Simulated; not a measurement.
Theory: DFT PBE, scalar-relativistic, plane waves, PAW. Settings: cutoff 420 eV, Γ-centred meshes spaced at most about 0.3 Å⁻¹, and about 0.25 Å⁻¹ or finer for metals (2π included), Gaussian smearing. No spin polarisation.

Each guess is relaxed in cell and atoms at zero pressure, on a coarse mesh first where it starts far from rest and then on a converged one. The steps can't lower the symmetry of the start, but it can rise. Energies are static (0 K, no zero-point motion).

This guess for SiTe2 isn't its lowest structure:

```cif
data_structure
_symmetry_space_group_name_H-M 'P4mm'
_symmetry_Int_Tables_number 99
_cell_length_a 6.2309
_cell_length_b 6.2309
_cell_length_c 4.7533
_cell_angle_alpha 90.000
_cell_angle_beta 90.000
_cell_angle_gamma 90.000
_cell_volume 184.54
loop_
_atom_site_label
_atom_site_type_symbol
_atom_site_symmetry_multiplicity
_atom_site_Wyckoff_symbol
_atom_site_fract_x
_atom_site_fract_y
_atom_site_fract_z
_atom_site_occupancy
Si1 Si 1 a 0.00000 0.00000 0.60971 1
Si2 Si 1 a 0.00000 0.00000 0.20130 1
Te1 Te 4 f 0.18218 0.50000 0.75493 1
```

Question: Where does the relaxation end?

Answer: P4mm at 30.8 Å³/atom → P4/mmm at 39.6 Å³/atom. Conventional cell: a = 7.202 Å, c = 4.576 Å. Around Si lie 1 Si at 2.19 Å and 1 Si at 2.38 Å; Te has 2 Te at 2.80 Å and 1 Te at 3.25 Å.

```
Si Te
1.0
     7.20227    0.00000    0.00000
     0.00000    7.20227    0.00000
     0.00000    0.00000    4.57608
Si Te
2 4
Direct
  0.00000 0.00000 0.26021
  0.00000 0.00000 0.73979
  0.22538 0.50000 0.50000
  0.77462 0.50000 0.50000
  0.50000 0.22538 0.50000
  0.50000 0.77462 0.50000
```

Question: Compare it with the lowest SiTe2 structure at this level.

Answer: It lies 0.69 eV/atom above the lowest of the 13 forms computed, a structure that the Crystallography Open Database (COD) lists, of the cadmium iodide type. Space group P-3m1 (No. 164), trigonal, a = 3.797 Å, c = 7.296 Å. Si is surrounded by 6 Te at 2.73 Å; Te has 3 Si at 2.73 Å. That form has 30.4 Å³/atom and no gap on its mesh, nor has the guess's end. Counting Te atoms around Si (those within 1.25 times the shortest such distance or 1.15 times the sum of covalent radii; the shortest distance is added where it is long for a bond), the guess's end has Si 8 from 4.1 Å and the lowest form has Si 6. The guess's end holds Si–Si chains (shortest 2.19 Å) and Te–Te units of three or more atoms (shortest 2.80 Å); in the lowest form the shortest Si–Si distance is 3.80 Å and the shortest Te–Te distance is 3.80 Å.

No dispersion correction is applied, so the spacing and binding between layers, chains or molecules are poorly described (P-3m1, P4/mmm), and this can change margins and order among such cells. Spin–orbit coupling, which can matter for Te, is left out. The zero gap of P-3m1 may come from the functional, which often closes small gaps. Some structure types and database cells were kept out of the candidates from the start, so a known form may be missing.
